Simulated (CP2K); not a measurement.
TlBr:

```
CELL_PARAMETERS angstrom
3.98000 0.00000 0.00000
0.00000 3.98000 0.00000
0.00000 0.00000 3.98000
ATOMIC_POSITIONS crystal
Tl 0.00000 0.00000 0.00000
Br 0.50000 0.50000 0.50000
```

Base run:

| Property | Result |
| --- | --- |
| Program | CP2K 2026.2 |
| Functional | vdW-DF2 |
| Potentials or basis | POTENTIAL_UZH Tl GTH-PBE-q13, Br GTH-PBE-q7; TZVP-MOLOPT-PBE-GTH basis |
| Density cutoff | 9184 eV |
| k mesh | 7 × 7 × 7 |
| Occupations | fermi-dirac, width 0.05 eV |
| Spin | no spin polarisation |

Its results: pressure 3.6 GPa.

Question: The run is repeated on the same cell with these changes: functional from vdW-DF2 to PBE. What comes out?

Answer: Pressure 1.4 GPa.

Caveats: the basis of atomic orbitals isn't converged, which shifts pressures, moduli and gaps; the potentials were made for another functional, which shifts forces and pressure (some runs).

Wall-clock times with 2 atoms in the input: PBE band structure, 22 s; vdW-DF2 band structure, 25 s. They ran on one thread of Arm Neoverse V2. The times give a sense of scale, and aren't a controlled comparison. The hosts were shared with other jobs.
